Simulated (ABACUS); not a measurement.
Crystal: VO2.

```
V O
1.0
     2.51207   -1.53360    0.00000
     2.51207    1.53360    0.00000
    -1.55291    0.00000    4.80323
V O
1 2
Cartesian
  0.0000 0.0000 0.0000
  0.0740 0.0000 3.8374
  3.3972 0.0000 0.9658
```

The cell comes from a database or a generator and needn't be the stable form of this composition.

Base run:

| Property | Result |
| --- | --- |
| Program | ABACUS 3.10.1 |
| Functional | PW91 |
| Potentials or basis | SG15 ONCV 1.2 PBE |
| Cutoff | 1143 eV |
| Density cutoff | 4572 eV |
| Basis | plane waves |
| k mesh | 10 × 10 × 6 |
| Occupations | fermi-dirac, width 0.05 eV |
| Spin | collinear spin, ferromagnetic start |
| Starting moments | [2.0, 0.0, 0.0] μB |

Its results: band gap on the k mesh none (metal or under the smearing width); pressure -7.4 GPa; net moment 1.00 μB per cell; largest force 0.559 eV/Å.

After a change of settings the same cell gave: band gap on the k mesh none (metal or under the smearing width); pressure -16.7 GPa; net moment 1.00 μB per cell; largest force 0.933 eV/Å. Which change was it?
A. functional from PW91 to LDA
B. functional from PW91 to PBEsol
C. functional from PW91 to SOGGA

A.

LDA binds more tightly than PW91, so the same cell stands under less pressure.

Caveats: the potentials were made for another functional, which shifts forces and pressure; semilocal functionals often make such compounds metallic where correlation or magnetic order opens a gap, which also shifts bond lengths.

Runs at the PBE level aren't shown here.

Wall-clock times with 3 atoms in the input: PW91 single point, 3.7 min; LDA single point, 3.7 min; PBEsol single point, 5.1 min; SOGGA single point, 5.2 min. They ran on 4 MPI ranks of AMD EPYC (Zen 3). Launch command: `OMP_NUM_THREADS=1 mpirun -np 4 abacus > log`. The times give a sense of scale, and aren't a controlled comparison. The hosts were shared with other jobs, which can slow a run.
